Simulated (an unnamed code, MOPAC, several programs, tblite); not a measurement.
Energy against volume for CdCO3 (started from an entry of an open crystallographic database), at fixed shape and fractional coordinates, computed by several methods (PBE and r2SCAN, where shown, with plane waves in the unnamed code); the cell shown is that of r2SCAN. With free coordinates or axes held, a curve is too stiff, and on another method's shape its minimum isn't the method's own volume. The symmetry is R-3c (No. 167, trigonal); conventional cell a = 4.943 Å, c = 16.296 Å, 11.50 Å³ an atom. Cd has 6 O at 2.30 Å; C has 3 O at 1.29 Å; O has 1 C at 1.29 Å and 2 Cd at 2.30 Å. (Simulation; spin polarisation is off.) Energies count from each curve's lowest point; fits are third-order Birch-Murnaghan.

```
Cd C O
1.0
     2.47167    1.42702    5.43185
    -2.47167    1.42702    5.43185
     0.00000   -2.85404    5.43185
Cd C O
2 2 6
Cartesian
  0.0000 0.0000 0.0000
  0.0000 0.0000 8.1478
  0.0000 0.0000 4.0739
  0.0000 0.0000 12.2217
  -1.1857 1.4270 9.5057
  -0.6430 -1.7403 9.5057
  1.8287 0.3133 9.5057
  1.1857 -1.4270 6.7898
  0.6430 1.7403 6.7898
  -1.8287 -0.3133 6.7898
```

Question: PBE, on the shape of its own relaxed cell, gives

| V (Å³/atom) | E (meV/atom) |
| --- | --- |
| 11.276 | 23.25 |
| 11.636 | 5.52 |
| 11.996 | 0.00 |
| 12.356 | 4.87 |
| 12.716 | 18.69 |

What equilibrium volume and bulk modulus follow?

Answer: V₀ = 12.00 Å³ an atom and B₀ = 154 GPa.

r2SCAN, on the shape of its own relaxed cell:
```tsv
V (Å³/atom)	E (meV/atom)
10.806	25.35
11.150	6.02
11.495	0.00
11.840	5.36
12.185	20.45
```
V₀ = 11.50 Å³ an atom and B₀ = 176 GPa.

PM7 (MOPAC), on the shape of the cell shown, as a cluster of 120 atoms at the zone centre:
```tsv
V (Å³/atom)	E (meV/atom)
10.116	115.24
10.806	11.55
11.495	0.00
12.185	48.85
12.875	139.13
```
V₀ = 11.25 Å³ an atom and B₀ = 264 GPa.

light PBE (260 eV and a coarse mesh), on the shape of the cell shown:

| V (Å³/atom) | E (meV/atom) |
| --- | --- |
| 10.576 | 79.44 |
| 11.035 | 75.84 |
| 11.495 | 26.03 |
| 11.955 | 37.74 |
| 12.415 | 0.00 |
| 12.875 | 14.89 |

The points scatter about the fit by more than 0.3 meV an atom, since at so low a cutoff the number of plane waves jumps with the volume, so no fit is quoted.

Question: GFN1-xTB (tblite), on the shape of the cell shown, as a cluster of 120 atoms at the zone centre, gives
```tsv
V (Å³/atom)	E (meV/atom)
10.116	122.36
10.806	34.14
11.495	0.00
12.185	6.77
12.875	44.25
```
What equilibrium volume and bulk modulus follow?

Answer: V₀ = 11.70 Å³ an atom and B₀ = 147 GPa.

Wall time of the runs, where recorded: PBE single point in the unnamed code (11 runs, 10 atoms), 1 to 8.5 s each on 2 threads; r2SCAN single point in the unnamed code (5 runs, 10 atoms), 19 to 22 s each on 2 threads. They ran on Arm Neoverse N1. The times give a sense of scale, and aren't a controlled comparison. The hosts were shared, and the unnamed code was a development build.
